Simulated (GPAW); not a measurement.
## LuBi in GPAW: convergence with density grid spacing (A)

Input of the first run (density grid spacing (A) 0.24); the others differ in this setting and in those tied to it:

File run.py:

```python
from ase import Atoms
from ase.dft.bandgap import bandgap
from ase.io import write
from ase.units import GPa
from gpaw import GPAW, PW

atoms = Atoms(['Bi', 'Lu'],
              cell=[[0.0, 3.1019669897, 3.1019669897],
                    [3.1019669897, 0.0, 3.1019669897],
                    [3.1019669897, 3.1019669897, 0.0]],
              scaled_positions=[[0.0, 0.0, 0.0],
                                [0.5, 0.5, 0.5]],
              pbc=True)

calc = GPAW(mode=PW(800),
            h=0.24,
            xc='PBE',
            kpts={'size': (6, 6, 6), 'gamma': True},
            occupations={'name': 'fermi-dirac', 'width': 0.05},
            nbands=35,
            convergence={'density': 1e-05, 'energy': 1e-05},
            maxiter=100,
            txt='gpaw.txt')
atoms.calc = calc
energy = atoms.get_potential_energy()
forces = atoms.get_forces()
stress = atoms.get_stress()
calc.write('gs.gpw')
write('result.traj', atoms)
print(f'Energy: {energy:.6f} eV')
print('Forces (eV/A):')
print(forces.round(4))
print('Stress (GPa):', (stress / GPa).round(3))
print('Fermi level:', round(calc.get_fermi_level(), 4), 'eV')
print(f'Gap: {bandgap(calc)[0]:.4f} eV, direct: {bandgap(calc, direct=True)[0]:.4f} eV')
```

Potentials or basis: GPAW PAW data sets (gpaw-data 1.2.1), pw.

Run with:

```bash
$ OMP_NUM_THREADS=1 python run.py
```

The cell comes from a database or a generator and needn't be the stable form of this composition.

Hardware: 1 thread of Arm Neoverse V1, on a shared host.

```
density grid spacing (A)  energy less the tightest run, at zero smearing (meV/atom)  SCF cycles  CPU time (s)  peak memory (GiB)
                    0.24                                                       0.08           9            20                0.2
                     0.2                                                      -0.10           9            27               0.21
                    0.17                                                      -0.15           9            34               0.22
                    0.15                                                      -0.10           9            40               0.23
                    0.13                                                      -0.05           9            58               0.27
                    0.11                                                      -0.02           9            71               0.33
                    0.09                                                       0.00           9           140               0.47
```

Against the tightest run, the energy stays within 1 meV/atom from 0.24 on. The tightest run that finished is the yardstick and may itself not be fully converged.

Caveat, for the tightest run too: one-centre terms of the f shell are cut off; spin-orbit coupling is left out, which moves the levels of the heavy elements.
